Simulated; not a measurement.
# Ir (Fm-3m): notebook, part 2 of 2

Earlier steps stand in the parts before.

## (3) Single point, exchange-only PBE, 13.22 Å³/atom (volume scaled by 0.94)

Contents of input.yaml:

```yaml
crystal:
  lattice:
    - [0.0, 1.8764951499, 1.8764951499]
    - [1.8764951499, 0.0, 1.8764951499]
    - [1.8764951499, 1.8764951499, 0.0]
  atoms:
    - { symbol: Ir, position: [0.0, 0.0, 0.0] }
hamiltonian:
  xc: { exchange: pbe, correlation: none }
  pseudopotentials: { kind: paw }
kpoints:
  mp_grid: { grid: [12, 12, 12] }
scf:
  occupations: { method: tetrahedron }
output:
  forces: true
  stress: true
  write_density: true
  write_potential: true
  elf: true
  volumetric_format: npy
```

Potentials or basis: built-in PAW.

Run with:

```sh
> dft run input.yaml --threads 1 --pin off --max-ram 2560MiB --backend cpu --events-out ev --progress --plain --runs-dir out
```

Standard output:

```text
Warning: output.forces, output.stress, relax.cell or npt_langevin: where a Kohn–Sham band that disperses or a degenerate level is filled in part under the method tetrahedron, the forces or the stress that this run publishes need not agree with its energy (scf.occupations.method in the input reference, under Limitations); prefer a smearing scheme for the forces or the stress
Warning: RAYON_NUM_THREADS=1 ignored (pool sized by the plan → 1); use --threads N
Engine: dft, aarch64-unknown-linux-gnu
Pseudopotentials: kind: paw
Pseudopotential: Ir, paw, valence charge 17, recommended cutoff 420 eV (normal), Ir.paw
Functional definition: unnamed
  exchange = pbe_x
  correlation = 0
Crystal: 1 atoms, lattice volume = 13.215 Å³
Basis set: ecut = 420 eV, 259 PW (Γ), exchange–correlation on 36×36×36 points (8 copies of the dense FFT grid, shifted against one another)
Bands: 13, of which v1, the nominal top of the filled ones, is band 9 counted from 1 (8 counted from 0)
Symmetry: 48 space group operations
Space group: Fm-3m (ITA 225), of the structure as read, at distance tolerance 2.4e-5 Å
k-points: 72 of 1728
Non-local potential: Ir, projectors of the file, l = 0: 3, l = 1: 2, l = 2: 2, l = 3: 1
PAW form: soft (Blöchl's): semilocal exchange-correlation on the pseudo side does not see the compensation charge
PAW frozen core: Ir, regenerated for the run's functional, and the local potential with it (the file was generated under x = pbe(κ = 0.804, μ = 0.2195149727645171), c = pbe(β = 0.06672455060314922))
PAW one-centre angular grid: Ir, 590 points (default); XC on 64 Gauss nodes
Initial density: superposition of atomic densities (neutral atoms: chi_scale 0, normalization atom), corrected by the library's trained network
Initial wavefunctions: pseudopotential atomic-orbital guess
Functional: x = pbe(κ = 0.804, μ = 0.2195149727645171), c = none
SCF iter   1: F=—  HF=-11805.740392 eV  |F-HF|=—  |Δ(HF+E_count)|=         —  Δρ=9.24e-3  dr2=6.40e-3  ethr=1.77e-3  ⟨swp⟩=5.9  Hψ=4867  notcnv=0
preconditioner: auto → none  [metal: no gap  n_scr=0 (ndim 8)  ℏωp=30.6 eV  f_vac=0.000]
SCF iter   2: F=—  HF=-11805.739985 eV  |F-HF|=—  |Δ(HF+E_count)|=   4.08e-4  Δρ=4.12e-3  dr2=7.15e-4  ethr=3.76e-5  ⟨swp⟩=2.1  Hψ=1817  notcnv=0  defer=20
SCF iter   3: F=—  HF=-11805.740356 eV  |F-HF|=—  |Δ(HF+E_count)|=   3.71e-4  Δρ=1.20e-3  dr2=8.35e-5  ethr=4.21e-6  ⟨swp⟩=3.0  Hψ=1795  notcnv=0  defer=20
SCF iter   4: F=—  HF=-11805.740379 eV  |F-HF|=—  |Δ(HF+E_count)|=   2.28e-5  Δρ=1.71e-4  dr2=7.70e-7  ethr=4.91e-7  ⟨swp⟩=2.0  Hψ=1533  notcnv=0  defer=20
SCF iter   5: F=-11805.740380 eV  HF=-11805.740381 eV  |F-HF|=1.29e-8  |Δ(HF+E_count)|=   1.77e-6  Δρ=1.95e-5  dr2=2.68e-8  ethr=5.88e-10  ⟨swp⟩=8.1  Hψ=5136  notcnv=0
SCF 1 converged in 5 iterations: F = -11805.740380 eV  dr2 = 2.68e-8
SCF converged after 5 iterations
Stability not checked: this state was not tested for a lower state beside it, because cold or Methfessel-Paxton smearing, or corrected tetrahedra, fill the levels in a way that the test cannot read (fill_not_monotonic; see scf.lower_state_search)
Free energy (F): -11805.740380 eV
Harris-Foulkes:  -11805.740381 eV  (|F-HF|=1.29e-8)
Internal energy: -11805.740187 eV  (E = F + TS)
E sigma→0 (E₀):  -11805.740380 eV
Entropy (-TS):   -0.000194 eV (-0.194 meV/atom)
Fermi energy:    29.897655 eV
--- Per-component energies (eV) ---
  E_band       = -17.243755
  E_kinetic    = 627.676955
  E_local      = -983.760287  (includes V_loc(G=0)·N_el)
  E_nonlocal   = 69.637710
  E_hartree    = 386.290576
  E_xc         = -247.385016
  E_vxc        = -278.082162  (∫ρ·V_xc dr)
  E_paw        = -9116.546259  (= ΣΔE_a)
  E_vpaw       = -225.301792  (= ΣTr[D̂ρ^β])
  E_aug_tail   = 0.000051  (compensation charges beyond the density's cutoff)
  E_ewald      = -2541.958643
  E_core_change = 0.304725  (= ΣΔE_core)
  E_smearing   = -0.000194  (= −TS)
  E_closure    = 0.000000  (closes the sum)
  Σ components = -11805.740380   (vs F -11805.740380, Δ=0.00e0)
--- Forces (eV/Å), atoms counted from 1 ---
  atom   1  Ir     0.00000000     0.00000000    -0.00000000
  max |Σ_I F_I| component: 7.40e-32 eV/Å
--- Stress (GPa, compression-positive) ---
       81.532051      -0.000000       0.000000
       -0.000000      81.532051       0.000000
        0.000000      -0.000000      81.532051
  P = ⅓ Tr σ = 81.5321 GPa (815.321 kbar)
--- Band table (eV; the first three rows and the last of 72) ---
  k-point 0: bands = ["-63.0514", "-19.4937", "-19.4937", "-19.4937", "18.2141", "25.6052", "25.6052", "25.6052", "28.5727", "28.5727", "43.5376", "49.3406", "49.3406"]
  k-point 1: bands = ["-63.0453", "-19.5647", "-19.5033", "-19.5033", "18.5468", "25.4307", "25.7476", "25.7476", "28.4789", "28.4789", "44.1175", "48.0861", "49.9058"]
  k-point 2: bands = ["-63.0285", "-19.7560", "-19.5293", "-19.5293", "19.4464", "25.0936", "26.0357", "26.0357", "28.3871", "28.3871", "45.2991", "46.2340", "51.5044"]
  k-point 71: bands = ["-62.9290", "-20.1611", "-20.1611", "-19.8778", "23.0553", "24.6031", "24.6031", "27.8754", "31.6132", "38.6979", "39.5858", "39.5858", "44.2091"]
```

Wall time 0.77 s (1 thread of Arm Neoverse V2, shared host); peak memory 0.25 GiB.

Results:

| Quantity | Value |
| --- | --- |
| Free energy | -11805.7404 eV |
| Pressure | 81.5 GPa |
| Band gap on the k mesh | none (metal or under the smearing width) |

Caveat: the PAW data sets come from PBE, with cores solved anew for the run's functional, which leaves a small shift of forces and pressure; with tetrahedron occupations forces and stress needn't match the slope of the energy.

## (4) Single point, exchange-only PBE, 13.50 Å³/atom (volume scaled by 0.96)

Contents of input.yaml:

```yaml
crystal:
  lattice:
    - [0.0, 1.8897103398, 1.8897103398]
    - [1.8897103398, 0.0, 1.8897103398]
    - [1.8897103398, 1.8897103398, 0.0]
  atoms:
    - { symbol: Ir, position: [0.0, 0.0, 0.0] }
hamiltonian:
  xc: { exchange: pbe, correlation: none }
  pseudopotentials: { kind: paw }
kpoints:
  mp_grid: { grid: [12, 12, 12] }
scf:
  occupations: { method: tetrahedron }
output:
  forces: true
  stress: true
```

Run with:

```sh
> dft run input.yaml --threads 1 --pin off --max-ram 2560MiB --backend cpu --events-out ev --progress --plain --runs-dir out
```

Wall time 0.71 s (1 thread of Arm Neoverse V2, shared host); peak memory 0.25 GiB.

It converged, with:

```
Free energy            : -11805.8725 eV
Pressure               : 69.2 GPa
Band gap on the k mesh : none (metal or under the smearing width)
```

Caveat: the PAW data sets come from PBE, with cores solved anew for the run's functional, which leaves a small shift of forces and pressure; with tetrahedron occupations forces and stress needn't match the slope of the energy.

## (5) Single point, exchange-only PBE, 13.78 Å³/atom (volume scaled by 0.98)

input.yaml, as its differences from that of step 4:

```diff
@@ -2,5 +2,5 @@
   lattice:
-    - [0.0, 1.8897103398, 1.8897103398]
-    - [1.8897103398, 0.0, 1.8897103398]
-    - [1.8897103398, 1.8897103398, 0.0]
+    - [0.0, 1.9027432368, 1.9027432368]
+    - [1.9027432368, 0.0, 1.9027432368]
+    - [1.9027432368, 1.9027432368, 0.0]
   atoms:
```

Run with:

```sh
> dft run input.yaml --threads 1 --pin off --max-ram 2560MiB --backend cpu --events-out ev --progress --plain --runs-dir out
```

Wall time 0.72 s (1 thread of Arm Neoverse V2, shared host); peak memory 0.25 GiB.

The run converged. Its results:

```
Free energy            : -11805.9842 eV
Pressure               : 58.2 GPa
Band gap on the k mesh : none (metal or under the smearing width)
```

Caveat: the PAW data sets come from PBE, with cores solved anew for the run's functional, which leaves a small shift of forces and pressure; with tetrahedron occupations forces and stress needn't match the slope of the energy.

## (6) Single point, exchange-only PBE, 14.06 Å³/atom

input.yaml, as its differences from that of step 5:

```diff
@@ -2,5 +2,5 @@
   lattice:
-    - [0.0, 1.9027432368, 1.9027432368]
-    - [1.9027432368, 0.0, 1.9027432368]
-    - [1.9027432368, 1.9027432368, 0.0]
+    - [0.0, 1.9156, 1.9156]
+    - [1.9156, 0.0, 1.9156]
+    - [1.9156, 1.9156, 0.0]
   atoms:
```

Potentials or basis: built-in PAW.

Run with:

```sh
> dft run input.yaml --threads 1 --pin off --max-ram 2560MiB --backend cpu --events-out ev --progress --plain --runs-dir out
```

It took 0.73 s on 1 thread of Arm Neoverse V2, shared host; peak memory 0.25 GiB.

It converged, with:

| Item | Value |
| --- | --- |
| Free energy | -11806.0776 eV |
| Pressure | 48.3 GPa |
| Band gap on the k mesh | none (metal or under the smearing width) |

Caveat: the PAW data sets come from PBE, with cores solved anew for the run's functional, which leaves a small shift of forces and pressure; with tetrahedron occupations forces and stress needn't match the slope of the energy.

## (7) Single point, exchange-only PBE, 14.34 Å³/atom (volume scaled by 1.02)

input.yaml, as its differences from that of step 6:

```diff
@@ -2,5 +2,5 @@
   lattice:
-    - [0.0, 1.9156, 1.9156]
-    - [1.9156, 0.0, 1.9156]
-    - [1.9156, 1.9156, 0.0]
+    - [0.0, 1.9282864624, 1.9282864624]
+    - [1.9282864624, 0.0, 1.9282864624]
+    - [1.9282864624, 1.9282864624, 0.0]
   atoms:
```

Run with:

```sh
> dft run input.yaml --threads 1 --pin off --max-ram 2560MiB --backend cpu --events-out ev --progress --plain --runs-dir out
```

Wall time 0.73 s (1 thread of Arm Neoverse V2, shared host); peak memory 0.25 GiB.

The run converged. Its results:

```
Free energy            : -11806.1546 eV
Pressure               : 39.5 GPa
Band gap on the k mesh : none (metal or under the smearing width)
```

Caveat: the PAW data sets come from PBE, with cores solved anew for the run's functional, which leaves a small shift of forces and pressure; with tetrahedron occupations forces and stress needn't match the slope of the energy.

## (8) Single point, exchange-only PBE, 14.62 Å³/atom (volume scaled by 1.04)

input.yaml, as its differences from that of step 7:

```diff
@@ -2,5 +2,5 @@
   lattice:
-    - [0.0, 1.9282864624, 1.9282864624]
-    - [1.9282864624, 0.0, 1.9282864624]
-    - [1.9282864624, 1.9282864624, 0.0]
+    - [0.0, 1.940808154, 1.940808154]
+    - [1.940808154, 0.0, 1.940808154]
+    - [1.940808154, 1.940808154, 0.0]
   atoms:
```

Run with:

```sh
> dft run input.yaml --threads 1 --pin off --max-ram 2560MiB --backend cpu --events-out ev --progress --plain --runs-dir out
```

Run time: 0.74 s. Hardware: 1 thread of Arm Neoverse V2, shared host; peak memory 0.25 GiB.

It converged, with:

| Item | Value |
| --- | --- |
| Free energy | -11806.2168 eV |
| Pressure | 31.5 GPa |
| Band gap on the k mesh | none (metal or under the smearing width) |

Caveat: the PAW data sets come from PBE, with cores solved anew for the run's functional, which leaves a small shift of forces and pressure; with tetrahedron occupations forces and stress needn't match the slope of the energy.

## (9) Single point, exchange-only PBE, 14.90 Å³/atom (volume scaled by 1.06)

input.yaml, as its differences from that of step 8:

```diff
@@ -2,5 +2,5 @@
   lattice:
-    - [0.0, 1.940808154, 1.940808154]
-    - [1.940808154, 0.0, 1.940808154]
-    - [1.940808154, 1.940808154, 0.0]
+    - [0.0, 1.9531703226, 1.9531703226]
+    - [1.9531703226, 0.0, 1.9531703226]
+    - [1.9531703226, 1.9531703226, 0.0]
   atoms:
```

Potentials or basis: built-in PAW.

Run with:

```sh
> dft run input.yaml --threads 1 --pin off --max-ram 2560MiB --backend cpu --events-out ev --progress --plain --runs-dir out
```

It took 0.76 s on 1 thread of Arm Neoverse V2, shared host; peak memory 0.25 GiB.

The run converged. Its results:

- Free energy: -11806.2659 eV
- Pressure: 24.4 GPa
- Band gap on the k mesh: none (metal or under the smearing width)

Caveat: the PAW data sets come from PBE, with cores solved anew for the run's functional, which leaves a small shift of forces and pressure; with tetrahedron occupations forces and stress needn't match the slope of the energy.

## (10) Equation of state, exchange-only PBE

Potentials or basis: built-in PAW.

This step only gathers the single runs of the series.

Results:

```yaml
Equilibrium_volume: "16.18 Å³/atom (rough: see the caveat)"
Bulk_modulus: 240 GPa (rough)
```

Energy against volume, from the lowest point:
```tsv
volume (Å³/atom)	energy (meV/atom)
13.215	525.48
13.496	393.38
13.778	281.69
14.059	188.29
14.340	111.30
14.621	49.06
14.902	0.00
```

Caveat: the potentials were made for another functional, which shifts forces and pressure; the minimum lies near or beyond the end of the volumes run. Spin-orbit coupling is left out, which matters for the levels of Ir.
